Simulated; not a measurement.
How much do the gradients of Cu2O with Cl replacing O depend on the method?

Cell: a supercell of Cu2O (cuprite type, Pn-3m) built from an entry of the Crystallography Open Database (COD), with the ions relaxed around the defect (PBE).

Space group P-43m (No. 215); a = 8.5200 Å.

| site | Wyckoff | site symmetry | x | y | z |
| --- | --- | --- | --- | --- | --- |
| Cu1 | 4e | .3m | 0.1419 | 0.1419 | 0.1419 |
| Cu2 | 12i | ..m | 0.1245 | 0.1245 | 0.6253 |
| Cu4 | 12i | ..m | 0.1300 | 0.6188 | 0.6188 |
| Cu8 | 4e | .3m | 0.6257 | 0.6257 | 0.6257 |
| Cl | 1a | -43m | 0.0000 | 0.0000 | 0.0000 |
| O34 | 3d | -42.m | 0.0000 | 0.0000 | 0.5000 |
| O36 | 3c | -42.m | 0.0000 | 0.5000 | 0.5000 |
| O40 | 1b | -43m | 0.5000 | 0.5000 | 0.5000 |
| O41 | 4e | .3m | 0.2650 | 0.2650 | 0.2650 |
| O42 | 4e | .3m | 0.2484 | 0.2484 | 0.7516 |

One atom of each set is listed.

First run. Computed with an electronic-structure code: DFT, PBE, plane waves and PAW, scalar-relativistic, 420 eV cutoff, Γ-centred 2×2×2 k-points, Fermi–Dirac smearing 0.01 eV, cell charge +1.

```tsv
site	V_zz (10²¹ V/m²)	η
Cu1	-4.90	0.00
Cu2	-5.45	0.15
Cu4	-6.09	0.05
Cu8	-5.29	0.00
Cl	0.00	–
O34	0.66	0.00
O36	0.79	0.00
O41	-0.71	0.00
O42	0.11	0.00
```

Second run. The same atoms and settings, except that the functional is r2SCAN and the cutoff is 500 eV.

Task: What does the second run give?

Result: 

```json
{"site": "Cu1", "V_zz": "-7.43", "η": "0.00", "change of V_zz": "-2.53"}
{"site": "Cu2", "V_zz": "-7.98", "η": "0.11", "change of V_zz": "-2.53"}
{"site": "Cu4", "V_zz": "-8.70", "η": "0.04", "change of V_zz": "-2.61"}
{"site": "Cu8", "V_zz": "-7.78", "η": "0.00", "change of V_zz": "-2.49"}
{"site": "Cl", "V_zz": "0.00", "η": "–", "change of V_zz": "0.00"}
{"site": "O34", "V_zz": "0.68", "η": "0.00", "change of V_zz": "+0.02"}
{"site": "O36", "V_zz": "0.73", "η": "0.00", "change of V_zz": "-0.06"}
{"site": "O41", "V_zz": "-0.72", "η": "0.00", "change of V_zz": "-0.01"}
{"site": "O42", "V_zz": "0.11", "η": "0.00", "change of V_zz": "0.00"}
```

The largest change of V_zz is on Cu4, from -6.09 to -8.70. In per cent, |V_zz| changes by +43 to +52 on Cu, -7 to +3 on O (all sites that start above 0.5). Other sites without a gradient aren't listed.

The defect repeats with the cell of 48 atoms, so it feels its images: sites between two images don't show the values beside a lone defect, and zeros or small values of η there can come from the images' arrangement. Cu carries a gradient in the pure host already, so the values there aren't the defect's effect alone. The relaxation keeps the site symmetry -43m of the start, so the impurity can't leave its site; a start off the site could end lower. A uniform background compensates the cell's charge. Semilocal functionals underestimate gradients at Cu(I) with two or three neighbours, in Cu₂O by a fifth to nearly a half.
For the first run: With a gap of 0.6 eV on this mesh, small gradients can still move by 0.1 × 10²¹ V/m² or more as the k-mesh gets denser. The cell keeps the host's lattice, where the PBE pressure is 7 GPa (in a charged cell this depends on the convention for the mean potential).
For the second run: With a gap of 0.8 eV on this mesh, small gradients can still move by 0.1 × 10²¹ V/m² or more as the k-mesh gets denser.

Cost: of two timed runs behind this (inputs of 48 atoms), the shorter needed 1.7 min of wall time and the longer 3.5 min, on 4 threads of Arm Neoverse V1. Launch command: `dft run input.yaml --threads 4 --pin off --max-ram 8192MiB --backend cpu --events-out ev --progress --plain --runs-dir out`. The machines were shared, and the program was a development build.
